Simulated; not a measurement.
**K3SO4F: field gradients at two levels of theory**

Cell: a computed structure from the Materials Project (it need not be an observed phase), atoms as given.

```cif
data_K3SO4F
_symmetry_space_group_name_H-M 'I4/mcm'
_symmetry_Int_Tables_number 140
_cell_length_a 7.3900
_cell_length_b 7.3900
_cell_length_c 11.0643
_cell_angle_alpha 90.000
_cell_angle_beta 90.000
_cell_angle_gamma 90.000
loop_
_atom_site_label
_atom_site_type_symbol
_atom_site_symmetry_multiplicity
_atom_site_Wyckoff_symbol
_atom_site_fract_x
_atom_site_fract_y
_atom_site_fract_z
K1 K 8 h 0.6930 0.1930 0.0000
K2 K 4 a 0.0000 0.0000 0.7500
S S 4 b 0.0000 0.5000 0.2500
O O 16 l 0.6163 0.8837 0.1712
F F 4 c 0.0000 0.0000 0.5000
```

One atom of each set is listed; the run and its k-mesh use a cell of 18 atoms with edges of 7.61, 7.61, 7.61 Å.

First run. All values are calculated (DFT, PBE, plane waves and PAW, scalar-relativistic, 420 eV cutoff, Γ-centred 5×5×5 k-points, Fermi–Dirac smearing 0.02 eV), not measured.

```json
{"site": "K1", "V_zz (10²¹ V/m²)": "-1.84", "η": "0.41"}
{"site": "K2", "V_zz (10²¹ V/m²)": "-1.32", "η": "0.00"}
{"site": "S", "V_zz (10²¹ V/m²)": "-0.22", "η": "0.00"}
{"site": "O", "V_zz (10²¹ V/m²)": "13.19", "η": "0.06"}
{"site": "F", "V_zz (10²¹ V/m²)": "0.35", "η": "0.00"}
```

Second run. The same atoms and settings, except that the functional is LDA.

Task: What does the second run give?

Result: 

```json
{"site": "K1", "V_zz": "-1.84", "η": "0.41", "change of V_zz": "0.00"}
{"site": "K2", "V_zz": "-1.31", "η": "0.00", "change of V_zz": "+0.01"}
{"site": "S", "V_zz": "-0.22", "η": "0.00", "change of V_zz": "0.00"}
{"site": "O", "V_zz": "12.79", "η": "0.06", "change of V_zz": "-0.40"}
{"site": "F", "V_zz": "0.35", "η": "0.00", "change of V_zz": "0.00"}
```

The largest change of V_zz is on O, from 13.19 to 12.79. In per cent, |V_zz| changes by -1 to 0 on K, -3 on O (all sites that start above 0.5).

For the second run: At this cell the LDA pressure is -5 GPa, so with LDA the cell would shrink if it were relaxed. The largest force is 0.4 eV/Å, so the atoms aren't at the calculated equilibrium and relaxing them would move these values.

Of two timed runs behind this (inputs of 18 atoms), the shorter needed 13 s of wall time and the longer 14 s, on one thread of AMD EPYC 9R45 (Zen 5). Launch command: `dft run input.yaml --threads 1 --pin off --max-ram 2560MiB --backend cpu --events-out ev --progress --plain --runs-dir out`. The hosts were shared, so the times are rough. The program was a development build.
